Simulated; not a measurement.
## Lattice dynamics at Γ of La2O3 (P6/mmm)

Perturbation theory with PBEsol on the PBEsol cell, ground state and force constants on a 6×6×6 mesh. Spin-unpolarised throughout; all numbers are computed.

The symmetry is P6/mmm (No. 191, hexagonal); conventional cell a = 6.303 Å, c = 3.252 Å, 22.38 Å³ an atom. Around La lie 6 O at 2.44 Å; around O lie 4 La at 2.44 Å.

Space group P6/mmm (No. 191). a = 6.303 Å, b = 6.303 Å, c = 3.252 Å, α = 90.00°, β = 90.00°, γ = 120.00°
```csv
atom,site,symmetry,x,y,z
La,2d,-6m2,0.3333,0.6667,0.5000
O,3f,mmm,0.5000,0.5000,0.0000
```

Optical modes without the longitudinal term:

| ω (cm⁻¹) | degeneracy | IR intensity, summed over the level ((D/Å)²/amu) |
| --- | --- | --- |
| 72 | 1 | 0.00 |
| 143 | 1 | 0.00 |
| 196 | 1 | 56.08 |
| 202 | 2 | 0.00 |
| 228 | 2 | 0.00 |
| 253 | 2 | 69.64 |
| 299 | 2 | 6.08 |
| 565 | 1 | 0.00 |

The zone-centre optical frequencies run from 72 to 565 cm⁻¹, none imaginary (the rest of the zone wasn't tested). The long-range field leaves the highest mode where it is. Of the real levels 3 are infrared active, the strongest at 253 cm⁻¹.

The electronic dielectric tensor ε∞ is 3.44 along x and y, 4.33 along z. With the ions relaxed, ε⁰ is 14.4 along x and y, 32.1 along z. Born charges, averaged over directions: La +4.00, O -2.67 e.

Wall times: PBE band structure (5 atoms), 15 s; PBEsol relaxation (5 atoms), 94 s; PBEsol phonon run, 6.1 min; PBE relaxation (5 atoms), 11 min. They ran on one thread of AMD EPYC 7R13 (Zen 3). This isn't a like-for-like benchmark. The hosts were shared, so the times are rough. The program was a development build.
